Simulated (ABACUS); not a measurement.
Crystal: ZrSe2.

```xyz
3
Lattice="3.7980 0.0000 0.0000 -1.8990 3.2892 0.0000 0.0000 0.0000 6.1920" Properties=species:S:1:pos:R:3 pbc="T T T"
Zr    0.0000    0.0000    0.0000
Se    1.8990    1.0964    4.6440
Se    0.0000    2.1928    1.5480
```

```yaml
Program: ABACUS 3.10.1
Task: single point
Functional: PBE
Potentials_or_basis: PseudoDojo NC SR 0.4.1 PBE standard
Cutoff: 1361 eV
Density_cutoff: 5442 eV
Basis: DZP LCAO (the cutoffs set its grid)
k_mesh: 8 × 8 × 5
Occupations: fermi-dirac, width 0.05 eV
Spin: no spin polarisation
```

On this cell: pressure 2.5 GPa; largest force 0.405 eV/Å; band gap on the k mesh 0.41 eV, indirect (least direct gap 1.04 eV).

The same run follows on a disturbed copy (atoms moved at random, drawn with an rms of 0.05 Å):

```
Zr Se
1.0
     3.79800    0.00000    0.00000
    -1.89900    3.28916    0.00000
     0.00000    0.00000    6.19200
Zr Se
1 2
Direct
  0.00943 0.99966 0.99984
  0.66955 0.32722 0.74845
  0.33833 0.67539 0.25180
```

Problem. What does the disturbed cell give?

Solution. The energy moves by -0.6 meV/atom; pressure 2.1 GPa; largest force 0.359 eV/Å; band gap on the k mesh 0.36 eV, indirect (least direct gap 1.02 eV).

Forces in eV/Å, atoms in the order of the input:
```
Zr  -0.085  0.017  0.012
Se  -0.026  0.148 -0.310
Se   0.111 -0.166  0.299
```

Stress tensor (GPa, compression positive):
```
 1.93 -0.16  0.43
-0.16  1.18 -0.98
 0.43 -0.98  3.11
```

Caveats: the atomic orbitals were generated for these runs and aren't a published set; an odd mesh through Γ misses points on the zone boundary, where band edges often lie; the basis of atomic orbitals isn't converged, which shifts pressures, moduli and gaps; this functional lacks dispersion, which binds the layers, so the pressure and a relaxed spacing across them are unreliable (some runs).

Of two timed runs behind this (PBE single point; inputs of 3 atoms), the shorter needed 7 s of wall time and the longer 11 s, on 4 MPI ranks of AMD EPYC 7B13 (Zen 3). Launch command: `OMP_NUM_THREADS=1 mpirun -np 4 abacus > log`. The hosts were shared with other jobs, which can slow a run.
